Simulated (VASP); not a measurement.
Crystal: Zr.

```
Zr
1.0
    -1.81000    1.81000    1.81000
     1.81000   -1.81000    1.81000
     1.81000    1.81000   -1.81000
Zr
1
Direct
  0.00000 0.00000 0.00000
```

This isn't the form of Zr at room conditions, which is hcp.

```yaml
Program: VASP 6.6.1
Task: relaxation of cell and atoms
Functional: r2SCAN
Dispersion: rVV10
Potentials_or_basis: VASP PAW PBE potentials, release 64 (Zr_sv)
Cutoff: 600 eV
k_mesh: 10 × 10 × 10
Occupations: methfessel-paxton, width 0.1 eV
Spin: no spin polarisation
```

At the start: pressure -3.3 GPa; volume 23.72 Å³/atom.

Where does the relaxation end?

Over 3 steps the energy falls by 10.2 meV/atom and the volume is 22.73 Å³/atom (-4.2 %); space group Im-3m (No. 229, to 0.05 Å).

The path:
```csv
step,energy change (eV),largest force (eV/Å),pressure (GPa),volume (Å³)
1,0.0000,0.0000,-3.28,23.72
2,-0.0058,0.0000,2.14,22.09
3,-0.0102,0.0000,0.01,22.73
```

Final structure:
```yaml
crystal:
  lattice:
    - [-1.78458, 1.78458, 1.78458]
    - [1.78458, -1.78458, 1.78458]
    - [1.78458, 1.78458, -1.78458]
  atoms:
    - { symbol: Zr, position: [0.00000, 0.00000, 0.00000] }
```

Caveat: the PAW data sets were made with another functional, which shifts forces and pressure a little; pairwise dispersion overbinds metals, which lowers pressure and volume.

Timing: the VASP run behind this needed 3.1 min on one MPI rank of AMD EPYC 9R45 (Zen 5). Launch command: `mpirun -np 1 vasp_std > vasp.out`. The host was shared with other jobs, which can slow a run.
